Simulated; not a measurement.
## ScAl: moving Sc off its site

ScAl, Pm-3m, a = 3.370 Å (as given, not relaxed at this level: 0.0 GPa). The structure is a Materials Project entry; whether it is the stable form wasn't checked. The program: r2SCAN, PAW, 500 eV, Γ-centred 14×14×14 mesh on 2 atoms, Gaussian smearing 0.15 eV; no spin polarisation.

```yaml
crystal:
  lattice:
    - [3.37035, 0.00000, 0.00000]
    - [0.00000, 3.37035, 0.00000]
    - [0.00000, 0.00000, 3.37035]
  atoms:
    - { symbol: Sc, position: [0.50000, 0.50000, 0.50000] }
    - { symbol: Al, position: [0.00000, 0.00000, 0.00000] }
```

Atom 1 (Sc) moves by x along the unit vector (-0.577, -0.577, -0.577), with its periodic images; all else is held. y is the free energy of the cell over the start, F the force along the path summed over the moved atoms. Symmetry makes y even in x.

```
 x (Å) y (meV) F (eV/Å)
-0.200    109.3      1.12
-0.100        ?         ?
 0.000      0.0      0.00
 0.025      1.7     -0.13
 0.050      6.7     -0.27
 0.075     15.1     -0.40
 0.125     42.2     -0.68
 0.150     60.9     -0.82
 0.175     83.3     -0.97
```

Task: Fit y = c2 x² + c4 x⁴ to the energies of the other rows, give the force constant, and predict energy and force of the missing row.

Result: Least squares on the rows shown. y = 2677 x² + 1380 x⁴. The force constant is 2 c2 = 5.35 eV/Å² (for all images moving together, not for a lone atom). With two atoms in a cubic cell this is the optical mode at Γ (in a metal it hangs on mesh and smearing): ω = 521.5 √(2 c2/μ) = 294 cm⁻¹ for μ = 16.86 u. The force −dy/dx at the missing row is 0.54 eV/Å (computed 0.54). At x = -0.100 the fit asked for gives 26.9 meV. The run gave 26.9 meV, the same to the digits shown.

Time and hardware: 9 of the runs behind this (r2SCAN single point; inputs of 2 atoms) took 25 to 68 s of wall time each (median 49 s), on one thread of Intel Xeon at 2.5 GHz (Skylake/Cascade Lake). Launch command: `dft run input.yaml --threads 1 --pin off --max-ram 2560MiB --backend cpu --events-out ev --progress --plain --runs-dir out`. The hosts were shared, so the times are rough. The program was a development build.
